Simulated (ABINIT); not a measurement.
Runs of ABINIT 10.8.3 (patched build) on Pb. It takes space group P6_3/mmc (No. 194, hexagonal). The conventional cell has a = 3.480 Å, b = 3.480 Å, c = 5.590 Å, α = 90.00°, β = 90.00°, γ = 120.00°. Pb (site symmetry -6m2) is surrounded by 12 Pb at 3.44 to 3.48 Å. This isn't the form of Pb at room conditions, which is fcc.

```csv
level,gap on the mesh (eV),pressure (GPa),relaxed volume (Å³/atom)
PBEsol,none,0.0,29.80
BLYP,none,0.0,34.99
LDA,none,0.1,28.84
RPBE,none,0.0,(a)
```

Alike in all rows: task relaxation of cell and atoms; potentials or basis JTH PAW PBE v2.0; no spin polarisation; cell relaxed; k mesh 7 × 7 × 4; cutoff (eV) 707; smearing fermi-dirac 0.05 eV.

Question: Estimate the missing entries.

Answer: (a) 33.24.

Caveats: the PAW data sets were made with another functional, which shifts forces and pressure a little; the volume moved by over 15 % (some runs).

A k mesh can miss the band edges, and the runs leave out spin-orbit coupling on Pb.

A gap of «none» marks a metal or a gap under the smearing width.

Runs at the PBE level aren't shown here.

Wall time of the runs with 2 atoms in the input: LDA cell relaxation, 2.4 min; PBEsol cell relaxation, 2.8 min; RPBE cell relaxation, 5 min; BLYP cell relaxation, 7 min. They ran on one thread of Arm Neoverse V1. Launch command: `abinit run.abi > log 2>&1`. This isn't a like-for-like benchmark. The hosts were shared with other jobs, which can slow a run.
